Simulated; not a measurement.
# Ba3PbO: how settings move the results

One table from this session's results is given with a row withheld; the runs are named, their logs left out.

Method: DFT PBE, scalar-relativistic, plane waves, PAW.

**The starting structure**

It takes space group Pm-3m (No. 221, cubic). The conventional cell has a = 5.459 Å, b = 5.459 Å, c = 5.459 Å, α = 90.00°, β = 90.00°, γ = 90.00°. Ba (site symmetry 4/mmm) is surrounded by 2 O at 2.73 Å. Pb (site symmetry m-3m) has 12 Ba at 3.86 Å as nearest neighbours. O (site symmetry m-3m) is surrounded by 6 Ba at 2.73 Å.

Structure file:

```xyz
5
Lattice="5.4590 0.0000 0.0000 0.0000 5.4590 0.0000 0.0000 0.0000 5.4590" Properties=species:S:1:pos:R:3 pbc="T T T"
Ba    0.0000    2.7295    2.7295
Ba    2.7295    0.0000    2.7295
Ba    2.7295    2.7295    0.0000
Pb    0.0000    0.0000    0.0000
O     2.7295    2.7295    2.7295
```

The structure comes from the Crystallography Open Database; it is used as listed.

**The base input**

input.yaml

```yaml
crystal:
  lattice:
    - [5.459, 0.0, 0.0]
    - [0.0, 5.459, 0.0]
    - [0.0, 0.0, 5.459]
  atoms:
    - { symbol: Ba, position: [0.0, 0.5, 0.5] }
    - { symbol: Ba, position: [0.5, 0.0, 0.5] }
    - { symbol: Ba, position: [0.5, 0.5, 0.0] }
    - { symbol: Pb, position: [0.0, 0.0, 0.0] }
    - { symbol: O, position: [0.5, 0.5, 0.5] }
basis:
  ecutwfc: 420
kpoints:
  mp_grid: { grid: [8, 8, 8] }
hamiltonian:
  xc: pbe
scf:
  occupations: { method: gaussian, width: 0.1 }
output:
  forces: true
  stress: true
  eigenvalues: true
  populations: true
```

It was run beforehand and gave: -6065.3835 eV/atom at zero smearing, pressure 1.20 GPa, largest force 0.000 eV/Å, no gap on the mesh, in 7 SCF cycles and 9.6 s.

Set-up of the first run:

input.yaml

```yaml
crystal:
  lattice:
    - [5.459, 0.0, 0.0]
    - [0.0, 5.459, 0.0]
    - [0.0, 0.0, 5.459]
  atoms:
    - { symbol: Ba, position: [0.0, 0.5, 0.5] }
    - { symbol: Ba, position: [0.5, 0.0, 0.5] }
    - { symbol: Ba, position: [0.5, 0.5, 0.0] }
    - { symbol: Pb, position: [0.0, 0.0, 0.0] }
    - { symbol: O, position: [0.5, 0.5, 0.5] }
basis:
  ecutwfc: 250
kpoints:
  mp_grid: { grid: [8, 8, 8] }
hamiltonian:
  xc: pbe
scf:
  occupations: { method: gaussian, width: 0.1 }
output:
  forces: true
  stress: true
  eigenvalues: true
relax:
  adjacent_minimum: "off"
  f_tol: 0.01
  max_steps: 60
  cell: { stress_tol: 0.05 }
```

Steps of the session up to this table: Relaxing with cutoff 250 eV; Relaxation, cutoff: 300 eV; Relaxing with cutoff 350 eV; Relaxing with cutoff 520 eV; Relaxing with cutoff 650 eV.

One table of the session follows, with a row left open; its other results are not shown here.

It belongs to the step «What the cutoff of a full relaxation changes». 

```
cutoff  a (Å)  volume (Å³/atom)
   250  5.535             33.92
   300  5.512             33.50
   350      ?                 ?
   520  5.519             33.62
   650  5.519             33.62
```

**Question.** Estimate the row for cutoff = 350.

Worked estimate for «a (Å)». A straight line through the neighbours (300, 5.512) and (520, 5.519) gives 5.512 + (5.519 − 5.512) × (350 − 300) / (520 − 300) = 5.514; a parabola fitted to 4 rows on both sides gives 5.518.

**Answer.** a (Å): 5.517; volume (Å³/atom): 33.58. In «a (Å)» the line misses by -0.003 and the parabola by +0.001.

Caveats from the session: Warnings in the runs' records: cutoff below recommended.

Wall times with 5 atoms in the input, where recorded: PBE single point, 9.6 s; PBE cell relaxation (5 runs), 40 to 66 s each. They ran on one thread (processor not recorded). Each time covers all that its run computed. The program was a development build.
